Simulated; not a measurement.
The system is Cu3N.

```
Cu N
1.0
     3.80700    0.00000    0.00000
     0.00000    3.80700    0.00000
     0.00000    0.00000    3.80700
Cu N
3 1
Direct
  0.00000 0.00000 0.50000
  0.00000 0.50000 0.00000
  0.50000 0.00000 0.00000
  0.00000 0.00000 0.00000
```

Program: an electronic-structure code. Alike in all runs: task band structure; potentials or basis built-in PAW; no spin polarisation; cell as given; k mesh 4 × 4 × 4; smearing fermi-dirac 0.05 eV.

Question: Order these runs on this cell by their pressure, lowest first.
A. level HF; cutoff (eV) 420
B. level HSEsol; cutoff (eV) 420
C. level HSE06; cutoff (eV) 420
D. level r2SCANh; cutoff (eV) 500

Answer: B (-2.7 GPa), D (-1.0 GPa), C (1.6 GPa), A (14.3 GPa).

Caveats: the PAW data sets come from PBE, with cores solved anew for the run's functional, which leaves a small shift of forces and pressure; the thresholds are loose for stress.

Run times: 4 timed runs behind this (inputs of 4 atoms) needed 6.7 to 9.4 min of wall time each, on 2 threads of Intel Xeon at 2.5 GHz (Skylake/Cascade Lake). The hosts were shared, so the times are rough. The program was a development build.
